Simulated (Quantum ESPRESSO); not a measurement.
# NaCl (Fm-3m) in Quantum ESPRESSO: a series of runs

Runs on NaCl. Level: PBE. Tasks: single point, equation of state.

Program: Quantum ESPRESSO 7.5. These are calculated values, not measurements. Logs are shortened: lines on timing, memory, paths and dates and some standing lists are left out, and cuts for length are marked.

## (1) Starting point

The structure is cubic, space group Fm-3m (No. 225). Conventional cell: a = 5.588 Å, b = 5.588 Å, c = 5.588 Å, α = 90.00°, β = 90.00°, γ = 90.00°. Cl (site symmetry m-3m) is surrounded by 6 Na at 2.79 Å. Na (site symmetry m-3m) has 6 Cl at 2.79 Å as nearest neighbours.

The cell is a database's computed one.

## (2) Single point, PBE, 20.50 Å³/atom

Input file pw.in:

```
&CONTROL
  calculation = 'scf'
  prefix = 'pwscf'
  outdir = './tmp'
  pseudo_dir = './pseudo'
  tprnfor = .true.
  tstress = .true.
  disk_io = 'nowf'
/
&SYSTEM
  ibrav = 0
  nat = 2
  ntyp = 2
  ecutwfc = 45
  ecutrho = 360
  nbnd = 14
  occupations = 'smearing'
  smearing = 'fd'
  degauss = 0.00367493
/
&ELECTRONS
  conv_thr = 4d-10
  electron_maxstep = 120
  mixing_beta = 0.5
/
ATOMIC_SPECIES
Cl    35.4500 cl_pbe_v1.4.uspp.F.UPF
Na    22.9898 na_pbe_v1.5.uspp.F.UPF
CELL_PARAMETERS angstrom
   0.0000000000    2.7370255149    2.7370255149
   2.7370255149    0.0000000000    2.7370255149
   2.7370255149    2.7370255149    0.0000000000
ATOMIC_POSITIONS crystal
Cl     0.5000000000    0.5000000000    0.5000000000
Na     0.0000000000    0.0000000000    0.0000000000
K_POINTS automatic
8 8 8 0 0 0
```

Potentials or basis: GBRV 1.5 PBE.

Started as:

```console
$ OMP_NUM_THREADS=1 pw.x -in pw.in > pw.out
```

pw.out:

```text
This program is part of the open-source Quantum ESPRESSO suite
     for quantum simulation of materials; please cite
[... 9 lines left out ...]
     --------------------
     sticks:   dense  smooth     PW     G-vecs:    dense   smooth      PW
     Sum        1333     661    199                31879    11191    1917

     Using Slab Decomposition

     bravais-lattice index     =            0
     lattice parameter (alat)  =       7.3146  a.u.
     unit-cell volume          =     276.7344 (a.u.)^3
     number of atoms/cell      =            2
     number of atomic types    =            2
     number of electrons       =        16.00
     number of Kohn-Sham states=           14
     kinetic-energy cutoff     =      45.0000  Ry
     charge density cutoff     =     360.0000  Ry
     scf convergence threshold =      4.0E-10
     mixing beta               =       0.5000
     number of iterations used =            8  plain     mixing
     Exchange-correlation=  SLA  PW   PBX  PBC
                           (   1   4   3   4   0   0   0)

     celldm(1)=   7.314636  celldm(2)=   0.000000  celldm(3)=   0.000000
     celldm(4)=   0.000000  celldm(5)=   0.000000  celldm(6)=   0.000000

     crystal axes: (cart. coord. in units of alat)
               a(1) = (   0.000000   0.707107   0.707107 )
               a(2) = (   0.707107   0.000000   0.707107 )
               a(3) = (   0.707107   0.707107   0.000000 )

     reciprocal axes: (cart. coord. in units 2 pi/alat)
               b(1) = ( -0.707107  0.707107  0.707107 )
               b(2) = (  0.707107 -0.707107  0.707107 )
               b(3) = (  0.707107  0.707107 -0.707107 )

     PseudoPot. # 1 for Cl read from file:
     cl_pbe_v1.4.uspp.F.UPF
     Pseudo is Ultrasoft + core correction, Zval =  7.0
     Generated by new atomic code, or converted to UPF format
     Using radial grid of  909 points,  6 beta functions with:
                l(1) =   0
                l(2) =   0
                l(3) =   1
                l(4) =   1
                l(5) =   2
                l(6) =   2
     Q(r) pseudized with  8 coefficients,  rinner =    1.300   1.300   1.300
                                                       1.300   1.300

     PseudoPot. # 2 for Na read from file:
     na_pbe_v1.5.uspp.F.UPF
     Pseudo is Ultrasoft, Zval =  9.0
     Generated by new atomic code, or converted to UPF format
     Using radial grid of  819 points,  5 beta functions with:
                l(1) =   0
                l(2) =   0
                l(3) =   1
                l(4) =   1
                l(5) =   2
     Q(r) pseudized with  8 coefficients,  rinner =    1.250   1.250   1.250
                                                       1.250   1.250

     atomic species   valence    mass     pseudopotential
     Cl                7.00    35.45000     Cl( 1.00)
     Na                9.00    22.98980     Na( 1.00)

     48 Sym. Ops., with inversion, found

   Cartesian axes

     site n.     atom                  positions (alat units)
         1        Cl     tau(   1) = (   0.7071068   0.7071068   0.7071068  )
         2        Na     tau(   2) = (   0.0000000   0.0000000   0.0000000  )

     number of k points=    29  Fermi-Dirac smearing, width (Ry)=  0.0037
                       cart. coord. in units 2pi/alat
        k(    1) = (   0.0000000   0.0000000   0.0000000), wk =   0.0039062
        k(    2) = (   0.0883883   0.0883883  -0.0883883), wk =   0.0312500
        k(    3) = (   0.1767767   0.1767767  -0.1767767), wk =   0.0312500
        k(    4) = (   0.2651650   0.2651650  -0.2651650), wk =   0.0312500
        k(    5) = (  -0.3535534  -0.3535534   0.3535534), wk =   0.0156250
        k(    6) = (   0.1767767   0.0000000   0.0000000), wk =   0.0234375
[... 21 lines left out ...]
        k(   28) = (  -0.7071068   0.1767767  -0.0000000), wk =   0.0468750
        k(   29) = (  -0.7071068   0.3535534   0.0000000), wk =   0.0234375

     Dense  grid:    31879 G-vectors     FFT dimensions: (  45,  45,  45)

     Smooth grid:    11191 G-vectors     FFT dimensions: (  32,  32,  32)

     Initial potential from superposition of free atoms

     starting charge      15.9937, renormalised to      16.0000

     negative rho (up, down):  1.447E-02 0.000E+00
     Starting wfcs are    9 randomized atomic wfcs +    5 random wfcs

     Self-consistent Calculation

     iteration #  1     ecut=    45.00 Ry     beta= 0.50
     Davidson diagonalization with overlap
     ethr =  1.00E-02,  avg # of iterations =  7.5

     Threshold (ethr) on eigenvalues was too large:
     Diagonalizing with lowered threshold

     Davidson diagonalization with overlap
     ethr =  2.99E-04,  avg # of iterations =  2.8

     negative rho (up, down):  1.481E-02 0.000E+00

     total energy              =    -128.89046467 Ry
     estimated scf accuracy    <       0.04609437 Ry

     iteration #  2     ecut=    45.00 Ry     beta= 0.50
     Davidson diagonalization with overlap
     ethr =  2.88E-04,  avg # of iterations =  2.0
[... 51 lines left out ...]
     iteration #  8     ecut=    45.00 Ry     beta= 0.50
     Davidson diagonalization with overlap
     ethr =  1.08E-11,  avg # of iterations =  2.5

     negative rho (up, down):  1.416E-02 0.000E+00

     End of self-consistent calculation

          k = 0.0000 0.0000 0.0000 (  1411 PWs)   bands (ev):

   -47.0491 -18.9673 -18.9673 -18.9673 -11.1680   1.7118   1.7118   1.7118
     7.1835  12.8203  12.8203  12.8203  15.0022  15.0022

          k = 0.0884 0.0884-0.0884 (  1417 PWs)   bands (ev):

   -47.0489 -18.9739 -18.9677 -18.9677 -11.1079   1.2895   1.6621   1.6621
     7.7153  12.3191  13.0342  13.0342  14.7963  14.7963
[... 83 lines left out ...]
   -47.0474 -18.9956 -18.9812 -18.9778 -10.6887  -0.1032   0.8692   1.0736
     9.7479  10.1104  13.1140  15.5980  16.6218  17.9687

          k = 0.0000-0.5303 0.5303 (  1408 PWs)   bands (ev):

   -47.0474 -18.9917 -18.9897 -18.9759 -10.6667   0.0877   0.4204   1.1336
    10.0756  10.9931  12.6906  14.8090  15.9261  17.2818

          k =-0.7071 0.0000 0.0000 (  1388 PWs)   bands (ev):

   -47.0474 -18.9968 -18.9790 -18.9790 -10.6807  -0.1985   1.0234   1.0234
     9.4805   9.6679  13.6940  16.9827  17.3235  17.3237

          k = 0.3536 0.1768 0.0000 (  1409 PWs)   bands (ev):

   -47.0481 -18.9920 -18.9753 -18.9706 -10.8609   0.2831   1.1674   1.4110
     9.6190  11.0929  12.4713  14.1324  14.4288  16.6208

          k =-0.2652-0.4419 0.6187 (  1406 PWs)   bands (ev):
[... 16 lines left out ...]
   -47.0474 -18.9944 -18.9849 -18.9777 -10.6709   0.0671   0.5467   1.0289
    10.5087  11.1145  12.1196  14.1701  16.5529  18.0399

          k = 0.0000-0.3536 0.5303 (  1421 PWs)   bands (ev):

   -47.0475 -18.9954 -18.9857 -18.9753 -10.6809   0.1091   0.4620   1.1278
    10.9625  11.3165  11.6493  14.0154  16.4329  16.8238

          k =-0.7071 0.1768-0.0000 (  1406 PWs)   bands (ev):

   -47.0474 -18.9942 -18.9816 -18.9808 -10.6683  -0.0528   0.8008   0.9267
    10.0391  10.2376  13.0492  14.8987  17.5207  18.2493

          k =-0.7071 0.3536 0.0000 (  1424 PWs)   bands (ev):

   -47.0474 -18.9879 -18.9879 -18.9826 -10.6558   0.3373   0.3373   0.8336
    10.8727  11.6107  11.6107  13.4689  18.0592  18.0594

     the Fermi energy is     4.2540 ev

!    total energy              =    -128.89955895 Ry
     estimated scf accuracy    <          3.9E-10 Ry
     smearing contrib. (-TS)   =       0.00000000 Ry
     internal energy E=F+TS    =    -128.89955895 Ry

     The total energy is F=E-TS. E is the sum of the following terms:
     one-electron contribution =     -78.28497031 Ry
     hartree contribution      =      44.21787140 Ry
     xc contribution           =     -23.94054217 Ry
     ewald contribution        =     -70.89191789 Ry

     convergence has been achieved in   8 iterations

     negative rho (up, down):  1.416E-02 0.000E+00

     Forces acting on atoms (cartesian axes, Ry/au):

     atom    1 type  1   force =    -0.00000000   -0.00000000    0.00000000
     atom    2 type  2   force =     0.00000000    0.00000000    0.00000000

     Total force =     0.000000     Total SCF correction =     0.000000

     Computing stress (Cartesian axis) and pressure

     negative rho (up, down):  1.416E-02 0.000E+00
          total   stress  (Ry/bohr**3)                   (kbar)     P=       38.55
   0.00026206   0.00000000   0.00000000           38.55        0.00        0.00
   0.00000000   0.00026206   0.00000000            0.00       38.55        0.00
   0.00000000   0.00000000   0.00026206            0.00        0.00       38.55

=------------------------------------------------------------------------------=
   JOB DONE.
=------------------------------------------------------------------------------=
```

It took 12 s on 1 thread of AMD EPYC 7B13 (Zen 3), shared host; peak memory 0.15 GiB.

What came out:

```yaml
Free_energy: -1753.7678 eV
Pressure: 3.9 GPa
Band_gap_on_the_k_mesh: 5.47 eV, direct
```

## (3) Single point, PBE, 20.94 Å³/atom

pw.in, as its differences from that of step 2:

```diff
@@ -29,5 +29,5 @@
 CELL_PARAMETERS angstrom
-   0.0000000000    2.7370255149    2.7370255149
-   2.7370255149    0.0000000000    2.7370255149
-   2.7370255149    2.7370255149    0.0000000000
+   0.0000000000    2.7563009776    2.7563009776
+   2.7563009776    0.0000000000    2.7563009776
+   2.7563009776    2.7563009776    0.0000000000
 ATOMIC_POSITIONS crystal
```

Potentials or basis: GBRV 1.5 PBE.

Started as:

```console
$ OMP_NUM_THREADS=1 pw.x -in pw.in > pw.out
```

Wall time 13 s (1 thread of AMD EPYC 7B13 (Zen 3), shared host); peak memory 0.16 GiB.

It converged, with:

| Property | Result |
| --- | --- |
| Free energy | -1753.7868 eV |
| Pressure | 3.0 GPa |
| Band gap on the k mesh | 5.38 eV, direct |

## (4) Single point, PBE, 21.38 Å³/atom

pw.in, as its differences from that of step 3:

```diff
@@ -29,5 +29,5 @@
 CELL_PARAMETERS angstrom
-   0.0000000000    2.7563009776    2.7563009776
-   2.7563009776    0.0000000000    2.7563009776
-   2.7563009776    2.7563009776    0.0000000000
+   0.0000000000    2.7753105505    2.7753105505
+   2.7753105505    0.0000000000    2.7753105505
+   2.7753105505    2.7753105505    0.0000000000
 ATOMIC_POSITIONS crystal
```

Started as:

```console
$ OMP_NUM_THREADS=1 pw.x -in pw.in > pw.out
```

Run time: 13 s. Hardware: 1 thread of AMD EPYC 7B13 (Zen 3), shared host; peak memory 0.16 GiB.

It converged, with:

```yaml
Free_energy: -1753.8015 eV
Pressure: 2.3 GPa
Band_gap_on_the_k_mesh: 5.30 eV, direct
```

## (5) Single point, PBE, 21.81 Å³/atom

pw.in, as its differences from that of step 4:

```diff
@@ -29,5 +29,5 @@
 CELL_PARAMETERS angstrom
-   0.0000000000    2.7753105505    2.7753105505
-   2.7753105505    0.0000000000    2.7753105505
-   2.7753105505    2.7753105505    0.0000000000
+   0.0000000000    2.7940632177    2.7940632177
+   2.7940632177    0.0000000000    2.7940632177
+   2.7940632177    2.7940632177    0.0000000000
 ATOMIC_POSITIONS crystal
```

Started as:

```console
$ OMP_NUM_THREADS=1 pw.x -in pw.in > pw.out
```

It took 13 s on 1 thread of AMD EPYC 7B13 (Zen 3), shared host; peak memory 0.16 GiB.

Results (log left out):

```
Free energy            : -1753.8124 eV
Pressure               : 1.6 GPa
Band gap on the k mesh : 5.21 eV, direct
```

## (6) Single point, PBE, 22.25 Å³/atom

pw.in, as its differences from that of step 5:

```diff
@@ -29,5 +29,5 @@
 CELL_PARAMETERS angstrom
-   0.0000000000    2.7940632177    2.7940632177
-   2.7940632177    0.0000000000    2.7940632177
-   2.7940632177    2.7940632177    0.0000000000
+   0.0000000000    2.8125674869    2.8125674869
+   2.8125674869    0.0000000000    2.8125674869
+   2.8125674869    2.8125674869    0.0000000000
 ATOMIC_POSITIONS crystal
```

Potentials or basis: GBRV 1.5 PBE.

Started as:

```console
$ OMP_NUM_THREADS=1 pw.x -in pw.in > pw.out
```

Wall time 14 s (1 thread of AMD EPYC 7B13 (Zen 3), shared host); peak memory 0.16 GiB.

Results (log left out):

```
Free energy            : -1753.8200 eV
Pressure               : 1.0 GPa
Band gap on the k mesh : 5.14 eV, direct
```

## (7) Single point, PBE, 22.69 Å³/atom

pw.in, as its differences from that of step 6:

```diff
@@ -29,5 +29,5 @@
 CELL_PARAMETERS angstrom
-   0.0000000000    2.8125674869    2.8125674869
-   2.8125674869    0.0000000000    2.8125674869
-   2.8125674869    2.8125674869    0.0000000000
+   0.0000000000    2.8308314239    2.8308314239
+   2.8308314239    0.0000000000    2.8308314239
+   2.8308314239    2.8308314239    0.0000000000
 ATOMIC_POSITIONS crystal
```

Started as:

```console
$ OMP_NUM_THREADS=1 pw.x -in pw.in > pw.out
```

It took 15 s on 1 thread of AMD EPYC 7B13 (Zen 3), shared host; peak memory 0.16 GiB.

Results (log left out):

* Free energy: -1753.8244 eV
* Pressure: 0.5 GPa
* Band gap on the k mesh: 5.06 eV, direct

## (8) Single point, PBE, 23.12 Å³/atom

pw.in, as its differences from that of step 7:

```diff
@@ -29,5 +29,5 @@
 CELL_PARAMETERS angstrom
-   0.0000000000    2.8308314239    2.8308314239
-   2.8308314239    0.0000000000    2.8308314239
-   2.8308314239    2.8308314239    0.0000000000
+   0.0000000000    2.8488626834    2.8488626834
+   2.8488626834    0.0000000000    2.8488626834
+   2.8488626834    2.8488626834    0.0000000000
 ATOMIC_POSITIONS crystal
```

Started as:

```console
$ OMP_NUM_THREADS=1 pw.x -in pw.in > pw.out
```

Wall time 15 s (1 thread of AMD EPYC 7B13 (Zen 3), shared host); peak memory 0.17 GiB.

Results (log left out):

| Quantity | Value |
| --- | --- |
| Free energy | -1753.8262 eV |
| Pressure | 0.0 GPa |
| Band gap on the k mesh | 4.99 eV, direct |

## (9) Equation of state, PBE

Potentials or basis: GBRV 1.5 PBE.

This step only gathers the single runs of the series.

What came out:

```yaml
Equilibrium_volume: "23.21 Å³/atom (rough: see the caveat)"
Bulk_modulus: 24 GPa (rough)
```

Energy against volume, from the lowest point:
| volume (Å³/atom) | energy (meV/atom) |
| --- | --- |
| 20.504 | 29.17 |
| 20.940 | 19.71 |
| 21.376 | 12.35 |
| 21.813 | 6.89 |
| 22.249 | 3.12 |
| 22.685 | 0.87 |
| 23.121 | 0.00 |

Caveat: the minimum lies near or beyond the end of the volumes run.
